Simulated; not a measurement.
A run of the program:

Contents of input.yaml:

```yaml
crystal:
  lattice:
    - [0.0, 2.731, 2.731]
    - [2.731, 0.0, 2.731]
    - [2.731, 2.731, 0.0]
  atoms:
    - { symbol: Ca, position: [0.0, 0.0, 0.0] }
    - { symbol: F, position: [0.75, 0.75, 0.75] }
    - { symbol: F, position: [0.25, 0.25, 0.25] }
hamiltonian:
  xc: pbe
  pseudopotentials: { kind: paw }
kpoints:
  mp_grid: { grid: [6, 6, 6] }
scf:
  occupations: { method: fixed }
output:
  forces: true
  stress: true
elastic:
  mode: relaxed_ion
  stencil: two_point
```

Potentials or basis: built-in PAW.

Command:

```console
$ dft run input.yaml --threads 2 --pin off --max-ram 5632MiB --backend cpu --events-out ev --progress --plain --runs-dir out
```

Hardware: 2 threads of Arm Neoverse V1, with other jobs on the host.

Q: Estimate the wall time of this run.

A: Run time: 7.8 s on 2 threads of Arm Neoverse V1 (shared host), peak memory 0.32 GiB. Counts: scf iterations 86, plane waves 821, k points 16, bands 16, ion steps 5.
